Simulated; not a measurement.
BaZrN₂: where the heat goes in a short trajectory

These are results of DFT PBE, scalar-relativistic, plane waves, PAW, not measurements. Cutoff 420 eV, shifted (0.5, 0.5, 0.5 steps) 2×2×2 k-points, Fermi–Dirac smearing of 0.039 eV. The mesh is coarse. No spin polarisation.

16 atoms start on the lattice sites below (V = 297.7 Å³, 1.01 times the source cell's; static pressure -1.19 GPa, largest force component 0.21 eV/Å) with velocities drawn for 450 K; Langevin thermostat aiming at the same temperature, fixed cell, 40 steps of 4 fs.

```xyz
16
Lattice="4.1943 -4.1943 0.0000 4.1943 4.1943 0.0000 0.0000 0.0000 8.4618" Properties=species:S:1:pos:R:3 pbc="T T T"
Ba    4.1943   -2.0971    1.2944
Ba    4.1943    2.0971    1.2944
Ba    2.0971    0.0000    7.1675
Ba    6.2914    0.0000    7.1675
Zr    2.0971    0.0000    3.4938
Zr    6.2914    0.0000    3.4938
Zr    4.1943   -2.0971    4.9680
Zr    4.1943    2.0971    4.9680
N     4.1943   -2.0971    6.9667
N     4.1943    2.0971    6.9667
N     2.0971    0.0000    1.4951
N     6.2914    0.0000    1.4951
N     0.0000    0.0000    4.2309
N     4.1943    0.0000    4.2309
N     2.0971    2.0971    4.2309
N     2.0971   -2.0971    4.2309
```

```csv
t (fs),T (K),kinetic energy (meV/atom),potential energy over the first frame (meV/atom),P with the kinetic part (GPa)
0.0,422,54.5,0.0,-0.87
8.0,421,54.4,11.2,-0.39
16.0,346,44.7,23.1,-0.59
24.0,339,43.8,27.8,-1.13
32.0,220,28.4,31.5,-1.28
40.0,259,33.5,31.9,-0.75
48.0,317,41.0,36.5,0.00
56.0,317,40.9,42.8,0.50
64.0,494,63.9,31.8,-0.26
72.0,477,61.6,32.1,-1.34
80.0,340,43.9,40.8,-1.72
88.0,322,41.6,47.2,-0.97
96.0,288,37.2,52.2,-0.42
104.0,382,49.3,50.5,-0.50
112.0,400,51.6,50.6,-0.79
120.0,288,37.3,61.3,-0.72
128.0,276,35.7,65.4,-0.19
136.0,504,65.2,55.7,0.36
144.0,524,67.8,52.5,0.71
152.0,533,68.9,58.9,0.74
160.0,509,65.7,57.1,-0.10
```

T counts 3N degrees of freedom. Means over every step of the second half, not only the rows shown: T = 394 K, kinetic energy 50.9 meV/atom, potential energy 54.1 meV/atom, P = -0.29 GPa.

**Question.** Does the potential energy follow equipartition for harmonic vibrations?

**Answer.** In a harmonic crystal each vibration holds as much potential as kinetic energy on average; T is counted on all 3N degrees of freedom here, and the thermostat also drives the centre of mass, which has no potential energy, so the share is (N − 1)/N of the kinetic energy, 47.7 meV/atom. The run has 54.1, a ratio of 1.13. That is near one, as for a crystal vibrating about its sites. The time step adds a little: a Verlet scheme lowers a mode's mean kinetic energy against its potential energy by the factor 1 − (ωΔt)²/4. So short a run gives a rough mean.

**Question.** Split the rise of pressure into the kinetic part and the rest. Can a thermal Grüneisen parameter be estimated?

**Answer.** The program counts the kinetic part as N k_B T/V = 0.29 GPa. The pressure lies 0.89 GPa over the static one in all, so the forces add 0.60 GPa. For a harmonic mode with ω ∝ V^(−γ) and an amplitude that scales with the cell, the forces add (2γ − 2/3)U/V, which needs no equipartition; when U equals the kinetic energy K, this and the kinetic part 2K/(3V) sum to the Mie–Grüneisen γE_th/V. With U = N × 54.1 meV, γ = 1/3 + V ΔP_forces/(2U) = 0.98, for harmonic vibrations a mean over the modes weighted by their potential energy, for uniform scaling of the cell (in a layered or otherwise anisotropic crystal this differs from γ under hydrostatic pressure). Most solids fall between 1 and 3, and tetrahedral, framework and layered ones often lower; anharmonic motion and pressure swings in a cell of 16 atoms make this value uncertain by tenths or more. The mean pressure differs by 1.0 GPa between the two halves of this window, worth 1.1 in γ, so slow motion isn't averaged out and the value is a rough guess.

Wall times with 16 atoms in the input: PBE single point, 5.9 s; PBE dynamics run, 3.4 min. They ran on 4 threads (processor not recorded). Launch command: `dft run input.yaml --threads 4 --pin off --max-ram 5120MiB --backend cpu --events-out ev --progress --plain --runs-dir out`. This isn't a like-for-like benchmark. The program was a development build.
